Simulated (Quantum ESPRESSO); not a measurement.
Crystal: Hf2S.

```
CELL_PARAMETERS angstrom
3.37427 0.00000 0.00000
-1.68714 2.92221 0.00000
0.00000 0.00000 11.71741
ATOMIC_POSITIONS crystal
Hf 0.33333 0.66667 0.10019
Hf 0.66667 0.33333 0.60019
Hf 0.33333 0.66667 0.39981
Hf 0.66667 0.33333 0.89981
S 0.00000 0.00000 0.25000
S 0.00000 0.00000 0.75000
```

The cell comes from a database or a generator and needn't be the stable form of this composition.

- Program: Quantum ESPRESSO 7.5
- Task: single point
- Functional: PBE
- Potentials or basis: SSSP 1.3 efficiency PBE
- Cutoff: 816 eV
- Density cutoff: 5987 eV
- k mesh: 9 × 9 × 3
- Occupations: fermi-dirac, width 0.05 eV
- Spin: no spin polarisation

On this cell: pressure 2.2 GPa; largest force 0.052 eV/Å; band gap on the k mesh none (metal or under the smearing width).

The same run follows on a disturbed copy (atoms moved at random, drawn with an rms of 0.05 Å):

```
Hf S
1.0
     3.37427    0.00000    0.00000
    -1.68714    2.92221    0.00000
     0.00000    0.00000   11.71741
Hf S
4 2
Direct
  0.34133 0.65976 0.10036
  0.66935 0.34297 0.60221
  0.32641 0.66904 0.39462
  0.65348 0.33976 0.90242
  0.98357 0.99616 0.24823
  0.99348 0.98250 0.75179
```

What changes?

The energy (extrapolated to zero smearing) moves by +14.0 meV/atom; pressure 2.5 GPa; largest force 0.676 eV/Å; band gap on the k mesh none (metal or under the smearing width).

Forces in eV/Å, atoms in the order of the input:
```
Hf  -0.537  0.084  0.113
Hf  -0.034 -0.333 -0.378
Hf  -0.008 -0.079  0.671
Hf   0.387 -0.331 -0.406
S    0.402  0.100  0.006
S   -0.210  0.559 -0.006
```

Stress tensor (GPa, compression positive):
```
1.74 0.35 0.17
0.35 2.19 0.15
0.17 0.15 3.46
```

Timing: of two timed runs behind this (PBE single point; inputs of 6 atoms), the shorter took 3.2 min of wall time and the longer 16 min, on one thread of Arm Neoverse V1. Launch command of the longer: `OMP_NUM_THREADS=1 pw.x -in pw.in > pw.out`. The hosts were shared, so the times are rough.
